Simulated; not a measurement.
# HfB as a strained film

Computed with DFT PBE, scalar-relativistic, plane waves, PAW. Settings: 420 eV cutoff, 12×12×10 k-mesh, Gaussian smearing of 0.10 eV, no spin polarisation.

The relaxed crystal:

```yaml
crystal:
  lattice:
    - [2.41690, 2.41690, 0.00000]
    - [-2.41690, 2.41690, 0.00000]
    - [0.00000, 0.00000, 4.83380]
  atoms:
    - { symbol: Hf, position: [0.50000, 0.50000, 0.00000] }
    - { symbol: Hf, position: [0.00000, 0.00000, 0.50000] }
    - { symbol: B, position: [0.00000, 0.00000, 0.00000] }
    - { symbol: B, position: [0.50000, 0.50000, 0.50000] }
```

The a-b plane is strained alike in both directions, as on a substrate, while c and the atoms relax within the symmetry that the strain leaves. Stress is positive in compression; energies are free energies at the smearing used, per atom. In a metal the modulus and the response of c depend on the k mesh and the smearing, and in simple metals such as Al they can be off by tens of per cent.

Spin–orbit coupling is left out, which can shift energies with elements as heavy as these.

```csv
strain (%),c (Å),σ in plane (GPa),ΔE (meV/atom)
-4.5,4.8998,24.92,88.76
-3.0,4.8779,15.27,37.39
-1.5,4.8567,6.97,8.75
+0.0,4.8338,-0.07,0.00
+1.5,4.8152,-6.06,8.44
+3.0,4.7936,-11.03,31.62
+4.5,4.7714,-15.13,67.31
```

Get the biaxial modulus twice, from the stresses and from the energies of the innermost pair.

From stress: M = −Δσ/Δε = (6.97 − (-6.06)) / 0.030 = 434 GPa. Two in-plane directions each store σε/2, so the energy density is Mε²: M = (mean ΔE)/(V ε²) = 8.60 meV / (14.118 Å³ × 0.015²) × 0.16022 GPa Å³/meV = 434 GPa. The two agree.

How well does Mε², with M from the stresses, predict the outermost points?

77.5 meV predicted against 88.8 computed at -4.5 %; 77.5 meV predicted against 67.3 computed at +4.5 %. Compression costs more than stretching, the usual sign of bonds that stiffen as they shorten.

How does c respond, and up to what thickness can a film with 1 % or 2 % misfit stay coherent on a thick substrate?

c answers with ε_c = −0.29 ε. In an isotropic solid that ratio is 2ν/(1 − ν), so ν = r/(2 + r) = 0.13. A film of thickness h stores Mε²h per area, 43.4 mJ/m² per nm at 1 %. The Matthews–Blakeslee balance for pure edge misfit dislocations, h = b/(8πf(1 + ν)) × (ln(h/b) + 1), with b taken as the in-plane vector a = 3.42 Å, solved by iteration, gives 4.3 nm at f = 1 % and 1.5 nm at 2 %. This is an isotropic estimate in which the moduli cancel; the real Burgers vector, glide system, anisotropy and slow kinetics can shift it by a factor of a few, mostly upward.

Wall-clock times with 4 atoms in the input, where recorded: PBE single point, 18 s; PBE cell relaxation (6 runs), 24 to 30 s each. They ran on one thread (processor not recorded). Launch command of the longest: `dft run input.yaml --threads 1 --pin off --max-ram 1331MiB --backend cpu --events-out ev --progress --plain --runs-dir out`. Each time covers all that its run computed. The program was a development build.
